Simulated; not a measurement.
# SrBiClO2: one candidate structure, part 4 of 4

Where does SrBiClO2 go from the start given, structure listed in a database for this formula (Cmcm, No. 63)?

DFT PBEsol, scalar-relativistic, plane waves, PAW. Earlier steps stand in the parts before.

### Step 5. Variant: symmetry.detect false, chi_scale 0.0

The input, input.yaml:

```yaml
crystal:
  lattice:
    - [2.8445660557, -6.1497412653, 0.0]
    - [2.8445660557, 6.1497412653, 0.0]
    - [0.0, 0.0, 5.588609453]
  atoms:
    - { symbol: Sr, position: [0.8902209424, 0.1097790576, 0.75] }
    - { symbol: Sr, position: [0.1097790576, 0.8902209424, 0.25] }
    - { symbol: Bi, position: [0.4165177003, 0.5834822997, 0.25] }
    - { symbol: Bi, position: [0.5834822997, 0.4165177003, 0.75] }
    - { symbol: Cl, position: [0.7556533866, 0.2443466134, 0.25] }
    - { symbol: Cl, position: [0.2443466134, 0.7556533866, 0.75] }
    - { symbol: O, position: [0.7356334542, 0.7356334542, 0.0] }
    - { symbol: O, position: [0.7356334542, 0.7356334542, 0.5] }
    - { symbol: O, position: [0.2643665458, 0.2643665458, 0.5] }
    - { symbol: O, position: [0.2643665458, 0.2643665458, 0.0] }
  symmetry: { detect: false }
basis:
  ecutwfc: 420
kpoints:
  mp_grid: { grid: [6, 6, 4] }
hamiltonian:
  xc: pbesol
scf:
  occupations: { method: gaussian, width: 0.02 }
  initial_density: { chi_scale: 0.0 }
output:
  forces: true
  eigenvalues: true
  stress: true
```

Launch:

```console
$ dft run input.yaml --threads 1 --pin off --max-ram 2560MiB --backend cpu --events-out ev --progress --plain --runs-dir out
```

Output, shortened:

```text
Warning: RAYON_NUM_THREADS=1 ignored (pool sized by the plan → 1); use --threads N
[...]
Pseudopotentials: kind: paw
Pseudopotential: Sr, paw, valence charge 10, recommended cutoff 420 eV (normal), Sr.paw
Pseudopotential: Bi, paw, valence charge 15, recommended cutoff 420 eV (normal), Bi.paw
Pseudopotential: Cl, paw, valence charge 7, recommended cutoff 420 eV (normal), Cl.paw
Pseudopotential: O, paw, valence charge 6, recommended cutoff 420 eV (normal), O.paw
[...]
  atom   5  Cl    -0.00000001     0.00087033    -0.00000014
  atom   6  Cl    -0.00000001    -0.00087029     0.00000017
  atom   7  O      0.00037609     0.00000003     0.00000007
  atom   8  O      0.00037563     0.00000005    -0.00000013
[...]
--- Stress (GPa, compression-positive) ---
       -0.007433       0.000000      -0.000000
        0.000000      -0.020795      -0.000000
       -0.000000      -0.000000      -0.009154
  P = ⅓ Tr σ = -0.0125 GPa (-0.125 kbar)
--- Band table (eV; the first three rows and the last of 76) ---
[...]
```

Run time: 90 s. Hardware: 1 thread of Arm Neoverse V1, shared host; peak memory 0.76 GiB.

```csv
run,ending,energy change,pressure (GPa),gap (eV),force (eV/Å),cycles,time
step 4,converged,0,0.0,3.33,0.00,-,2.4 min
variant,converged,0.0 meV/atom,0.0,3.33,0.00,9,90 s
```

Same state: the changed use of symmetry and start leaves the energy within 0.5 meV/atom.

### Step 6. Results

The summary covers parts 1 to 4. Changes of volume or cell count from the first structure of part 1.

Formation energies count from the elements, computed with the same settings in runs not shown here.

```
                          quantity                                                                       value
               cell (conventional)  a = 5.689 Å, b = 12.299 Å, c = 5.589 Å, α = 90.00°, β = 90.00°, γ = 90.00°
                       space group                                                               Cmcm (No. 63)
                            volume                                                               19.55 Å³/atom
                   gap on the mesh                                                                     3.33 eV
formation energy from the elements                                                              -2.082 eV/atom
```

What this shows: The space group stayed Cmcm, and from the first guess the volume went from 20.93 to 19.55 Å³/atom. With -2.08 eV/atom it lies under the elements, which doesn't yet make it stable against other compounds of them. Spin-orbit coupling is left out, which matters for the bands of Bi.

These are semilocal Kohn-Sham gaps, which aren't the measured quantity. Such gaps usually fall short of the measured ones; spin-orbit coupling, left out here, narrows gaps with Bi, so the two errors partly cancel.
